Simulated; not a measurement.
Input and command of a calculation (plane waves; scalar-relativistic PAW potentials unless the input names others):

```yaml
crystal:
  lattice:
    - [3.6688789272, 0.0, 0.0]
    - [-1.8344394636, 3.1773423544, 0.0]
    - [0.0, 0.0, 5.9117873743]
  atoms:
    - { symbol: Hf, position: [0.6666666667, 0.3333333333, 0.9871598239] }
    - { symbol: Se, position: [0.0, 0.0, 0.2628211352] }
    - { symbol: S, position: [0.3333333333, 0.6666666667, 0.7500190409] }
basis:
  ecutwfc: "50 eV"
kpoints:
  mp_grid: { grid: [12, 12, 6] }
hamiltonian:
  xc: pbe
  dispersion: d3bj
scf:
  occupations: { method: gaussian, width: 0.02 }
  max_iter: 50
output:
  forces: true
  eigenvalues: true
  stress: true
relax:
  adjacent_minimum: "off"
  f_tol: 0.02
  max_steps: 70
  cell: { stress_tol: 0.1 }
```

```bash
dft run input.yaml --threads 2 --pin off --max-ram 5120MiB --backend cpu --events-out ev --progress --plain --runs-dir out
```

Abridged log:
```
The last accepted step is kept in <dir> (removed where the run ends without a failure and the disk answers)
Pseudopotentials: kind: paw
Pseudopotential: Hf, paw, valence charge 26, recommended cutoff 420 eV (normal)
Pseudopotential: Se, paw, valence charge 16, recommended cutoff 420 eV (normal)
Pseudopotential: S, paw, valence charge 6, recommended cutoff 420 eV (normal)
Functional definition: PBE
Crystal: 3 atoms, lattice volume = 68.915 Å³
Basis set: ecut = 50 eV, 55 PW (Γ), exchange–correlation on 18×18×30 points (8 copies of the dense FFT grid, shifted against one another)
Bands: 29, of which v1, the nominal top of the filled ones, is band 24 counted from 1 (23 counted from 0)
Symmetry: 6 space group operations
Space group: P3m1 (ITA 156), of the structure as read, at distance tolerance 4.1e-5 Å
k-points: 100 of 864 (time reversal used)
Initial density: superposition of atomic densities (neutral atoms: chi_scale 0, normalization atom), corrected by the library's trained network
Initial wavefunctions: pseudopotential atomic-orbital guess
Functional: x = pbe(κ = 0.804, μ = 0.21951497), c = pbe(β = 0.06672455)
SCF iter   1: F=—  HF=-21078.964266 eV  |F-HF|=—  |Δ(HF+E_count)|=         —  Δρ=2.17e0  dr2=3.07e3  ethr=1.77e-3  ⟨swp⟩=1.0  Hψ=5529  notcnv=0
SCF iter   2: F=—  HF=-17708.167663 eV  |F-HF|=—  |Δ(HF+E_count)|=    3.37e3  Δρ=3.25e-1  dr2=1.93e2  ethr=1.77e-3  ⟨swp⟩=7.4  Hψ=16897  notcnv=0  defer=77
SCF iter   3: F=—  HF=-17621.151334 eV  |F-HF|=—  |Δ(HF+E_count)|=    8.70e1  Δρ=1.02e-1  dr2=2.67e1  ethr=1.77e-3  ⟨swp⟩=5.9  Hψ=8760  notcnv=0  defer=82
SCF iter   4: F=—  HF=-17610.014210 eV  |F-HF|=—  |Δ(HF+E_count)|=    1.11e1  Δρ=2.58e-2  dr2=9.75e-1  ethr=1.77e-3  ⟨swp⟩=5.4  Hψ=7281  notcnv=0  defer=81
SCF iter   5: F=—  HF=-17609.700123 eV  |F-HF|=—  |Δ(HF+E_count)|=   3.14e-1  Δρ=3.60e-3  dr2=3.53e-2  ethr=1.77e-3  ⟨swp⟩=2.7  Hψ=4295  notcnv=0  defer=85
SCF iter   6: F=—  HF=-17609.687970 eV  |F-HF|=—  |Δ(HF+E_count)|=   1.22e-2  Δρ=7.53e-4  dr2=1.16e-3  ethr=7.36e-5  ⟨swp⟩=4.2  Hψ=5102  notcnv=0  defer=89
SCF iter   7: F=—  HF=-17609.687514 eV  |F-HF|=—  |Δ(HF+E_count)|=   4.55e-4  Δρ=1.14e-4  dr2=2.24e-5  ethr=2.42e-6  ⟨swp⟩=2.2  Hψ=4042  notcnv=0  defer=86
SCF iter   8: F=—  HF=-17608.621949 eV  |F-HF|=—  |Δ(HF+E_count)|=    1.07e0  Δρ=1.53e-4  dr2=2.13e-5  ethr=4.67e-8  ⟨swp⟩=3.0  Hψ=6300  notcnv=0  defer=86
   ...
SCF iter   6: F=—  HF=-19563.387613 eV  |F-HF|=—  |Δ(HF+E_count)|=    8.52e0  Δρ=8.85e-4  dr2=1.02e-3  ethr=1.02e-7  ⟨swp⟩=4.0  Hψ=7911  notcnv=0  defer=95
SCF iter   7: F=—  HF=-19563.387551 eV  |F-HF|=—  |Δ(HF+E_count)|=   6.20e-5  Δρ=8.12e-4  dr2=8.66e-4  ethr=1.02e-7  ⟨swp⟩=1.3  Hψ=2888  notcnv=0  defer=95
SCF iter   8: F=—  HF=-19563.387344 eV  |F-HF|=—  |Δ(HF+E_count)|=   2.07e-4  Δρ=5.32e-4  dr2=3.80e-4  ethr=1.02e-7  ⟨swp⟩=2.0  Hψ=3669  notcnv=0  defer=95
SCF iter   9: F=—  HF=-19563.387195 eV  |F-HF|=—  |Δ(HF+E_count)|=   1.49e-4  Δρ=1.90e-4  dr2=4.83e-5  ethr=1.02e-7  ⟨swp⟩=2.1  Hψ=4142  notcnv=0  defer=95
SCF iter  10: F=—  HF=-19563.387180 eV  |F-HF|=—  |Δ(HF+E_count)|=   1.51e-5  Δρ=3.34e-6  dr2=9.94e-9  ethr=1.01e-7  ⟨swp⟩=2.0  Hψ=3473  notcnv=0  defer=95
SCF iter  11: F=—  HF=-19563.387172 eV  |F-HF|=—  |Δ(HF+E_count)|=   7.56e-6  Δρ=1.63e-6  dr2=3.39e-9  ethr=2.07e-11  ⟨swp⟩=3.2  Hψ=6126  notcnv=0  defer=95
SCF iter  12: F=—  HF=-19563.387172 eV  |F-HF|=—  |Δ(HF+E_count)|=  4.47e-10  Δρ=1.30e-6  dr2=2.25e-9  ethr=7.06e-12  ⟨swp⟩=1.2  Hψ=2845  notcnv=0  defer=95
SCF iter  13: F=-19563.387172 eV  HF=-19563.387172 eV  |F-HF|=5.82e-11  |Δ(HF+E_count)|=  9.82e-10  Δρ=2.38e-7  dr2=8.07e-11  ethr=1.00e-12  ⟨swp⟩=6.8  Hψ=11773  notcnv=0
SCF 70 converged in 13 iterations: F = -19563.387172 eV  dr2 = 8.07e-11
relax step  70: F+E_penalty+E_count = -19563.38717239 eV  Δ(F+E_penalty+E_count) = -1.891e2 eV  max|allowed force component| = 2.299e1 eV/Å  Δτ_max = 0.0240 Å  P = +716.664 GPa  Ω = 73.971 Å³  energy of the carried Pulay correction = +1.183e3 eV  (13 SCF iters, accepted)
Step failed. What follows is not a result of the run: it is the report of the last solve that finished, which converged after 13 SCF iterations.
Free energy (F): -19563.387172 eV
Harris-Foulkes:  -19563.387172 eV  (|F-HF|=5.82e-11)
Internal energy: -19563.386734 eV  (E = F + TS)
E sigma→0 (E₀):  -19563.386953 eV
Entropy (-TS):   -0.000439 eV (-0.146 meV/atom)
Fermi energy:    11.934859 eV
  E_disp       = -1.000911  (pairwise vdW)
--- Forces (eV/Å), atoms counted from 1 ---
  atom   1  Hf     0.00000000     0.00000000   -23.30655153
  atom   2  Se     0.00000000     0.00000000    14.46569451
  atom   3  S      0.00000000     0.00000000     7.87684865
--- Stress (GPa, compression-positive) ---
   -10574.914152       0.000000       0.000000
        0.000000  -10574.914152       0.000000
        0.000000       0.000000   -7369.102428
  P = ⅓ Tr σ = -9506.3102 GPa (-95063.102 kbar)
End of that report.
this run last wrote the structure of step 70 to <dir>
Error: variable-cell relaxation did not converge after 70 `relax_step` rows, as none of its last 1 fresh-basis SCF(s) at a relaxed cell met both thresholds with a finite energy. The last misses `relax.f_tol` and `relax.cell.stress_tol`: largest allowed force component 6.27e0 eV/Å (`relax.f_tol` 2.00e-2 eV/Å), stress off the target on the free part of the cell 9.37e2 GPa (`relax.cell.stress_tol` 1.00e-1 GPa), F+E_penalty+E_count -17510.73082106 eV. The closest is row 56, whose structure comes with this error. Larger ratio of force or stress to its threshold at each such SCF whose figures are nu ...
  cell:  # Å, volume = 96.0920 Å³
    - [6.24666798, 0.0, 0.0]
    - [-3.12333399, 5.40977316, 0.0]
    - [0.0, 0.0, 2.84354394]
  atoms:
    - { symbol: Hf, position: [0.66666666, 0.33333333, 0.84717403] }
    - { symbol: Se, position: [0.0, 0.0, 0.24466942] }
    - { symbol: S, position: [0.33333333, 0.66666666, 0.90815654] }
```

Question: What is wrong with this input?

Answer: The fault is a cutoff far too low (basis.ecutwfc: 420 → "50 eV", the first being the value of the sound run). Setting it back cures it. The log, from which this was withheld above, says: «Warning: basis.ecutwfc = 50 eV is below the records' recommended 420 eV, and the density's cutoff is lower with it unless basis.ecutrho_ratio is high enough to keep the records' density cutoff: compare with a run at a higher cutoff» The run stopped without converging. A reference run from the same start on usual settings converged, and the end of its own relaxation has pressure 0.00 GPa, largest force 0.005 eV/Å, gap on the mesh 0.54 eV.

The run took 92 s on 2 threads of Intel(R) Xeon(R) Platinum 8488C (Sapphire Rapids), with other jobs on the host, peak memory 0.39 GiB.